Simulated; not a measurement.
RbCl: the effect of functional

The system is RbCl.

```
Rb Cl
1.0
     0.00000    3.25203    3.25203
     3.25203    0.00000    3.25203
     3.25203    3.25203    0.00000
Rb Cl
1 1
Direct
  0.00000 0.00000 0.00000
  0.50000 0.50000 0.50000
```

The cell isn't the ideal one: volume scaled by 0.98.

Alike in all runs:

```yaml
Program: an electronic-structure code
Task: single point
Potentials_or_basis: all-electron LAPW, scalar-relativistic
Basis_error_allowed: 0.001 eV/atom
k_mesh: 7 × 7 × 7
Occupations: fermi-dirac, width 0.05 eV
Spin: no spin polarisation
```

```tsv
functional	cutoff	gap on the mesh (eV)	pressure (GPa)
LDA	131 eV (chosen from the basis error)	4.66	-1.1
PBEsol	131 eV (chosen from the basis error)	4.95	0.3
r2SCAN	132 eV (chosen from the basis error)	?	?
```

What does the run with functional r2SCAN give?

gap on the mesh 5.72 eV; pressure 1.0 GPa.

Caveats: an odd mesh through Γ misses points on the zone boundary, where band edges often lie (some runs).

Wall time of the runs with 2 atoms in the input: LDA single point, 3.8 s; PBEsol single point, 4.1 s; r2SCAN single point, 5.7 s. They ran on one thread of Arm Neoverse V1. This isn't a like-for-like benchmark. The hosts were shared with other jobs. The program was a development build.
